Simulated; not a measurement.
# RbAu: the effect of functional

The system is RbAu.

```xyz
2
Lattice="4.1251 0.0000 0.0000 0.0000 4.1251 0.0000 0.0000 0.0000 4.1251" Properties=species:S:1:pos:R:3 pbc="T T T"
Au    0.0000    0.0000    0.0000
Rb    2.0626    2.0626    2.0626
```

The cell isn't the ideal one: volume scaled by 1.02.

Alike in all runs:

* Program: an electronic-structure code
* Task: single point
* Potentials or basis: all-electron LAPW, scalar-relativistic
* Cutoff: 129 eV (chosen from the basis error)
* Basis error allowed: 0.001 eV/atom
* k mesh: 7 × 7 × 7
* Occupations: fermi-dirac, width 0.05 eV
* Spin: no spin polarisation

Problem. One run gave: gap on the mesh 1.04 eV; pressure -2.5 GPa. Which functional did it use?
A. LDA
B. PBEsol
C. r2SCAN

Solution. A.

```tsv
functional	gap on the mesh (eV)	pressure (GPa)
LDA	1.04	-2.5
PBEsol	1.06	-1.0
r2SCAN	1.38	-0.3
```

Caveats: spin-orbit coupling is left out, which moves the levels of the heavy elements; an odd mesh through Γ misses points on the zone boundary, where band edges often lie.

Runs at the PBE level aren't shown here.

Wall-clock times with 2 atoms in the input: PBEsol single point, 5.9 s; LDA single point, 8.3 s; r2SCAN single point, 9.7 s. They ran on one thread of Intel Xeon at 2.7 GHz. This isn't a like-for-like benchmark. The hosts were shared with other jobs. The program was a development build.
